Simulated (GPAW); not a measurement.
TlCu2S2 (Thalcusite): single point with PBE

The system is TlCu2S2 (Thalcusite).

```xyz
5
Lattice="-1.8885 1.8885 6.9571 1.8885 -1.8885 6.9571 1.8885 1.8885 -6.9571" Properties=species:S:1:pos:R:3 pbc="T T T"
Tl    0.0000    0.0000    0.0000
Cu    1.8885    0.0000    3.4786
Cu    0.0000    1.8885    3.4786
S     0.0000    0.0000    8.9051
S     0.0000    0.0000    5.0091
```

The cell isn't the ideal one: strain = 0.04.

- Program: GPAW 26.7.0
- Task: single point
- Functional: PBE
- Potentials or basis: GPAW PAW data sets (gpaw-data 1.2.1)
- Cutoff: 600 eV
- Basis: pw
- k mesh: 7 × 7 × 7
- Occupations: fermi-dirac, width 0.05 eV
- Spin: no spin polarisation
- Maxiter: 150

| Item | Value |
| --- | --- |
| Pressure | -2.5 GPa |
| Largest force | 0.950 eV/Å |
| Band gap on the k mesh | none (metal or under the smearing width) |

Forces on the atoms (eV/Å):
```
Tl   0.000  0.000  0.000
Cu   0.000  0.000  0.000
Cu   0.000  0.000  0.000
S    0.000  0.000  0.950
S    0.000  0.000 -0.950
```

Stress tensor (GPa, compression positive):
```
-1.84  0.00  0.00
 0.00 -1.84  0.00
 0.00  0.00 -3.87
```

Levels at points of the mesh, in eV from the Fermi level:
| k point | band 20 | band 21 | band 22 | band 23 | band 24 | band 25 | band 26 | band 27 |
| --- | --- | --- | --- | --- | --- | --- | --- | --- |
| (0.00, 0.00, 0.00) | -1.17 | -1.08 | -0.48 | 0.04 | 0.04 | 2.42 | 4.03 | 4.84 |

It took 5.9 min on 1 thread of Arm Neoverse V1 (shared host), peak memory 0.43 GiB.

Caveat: with these Cu and Au data sets, volumes or pressures lay over 1.5 % or 2 GPa off other programs in two to four cells of ten; the density grid can change from cell to cell, which puts small steps into energies and stress; the run has no spin polarisation; the program warned that so skewed a cell can give wrong results. Spin-orbit coupling is left out, which matters for the levels of Tl.
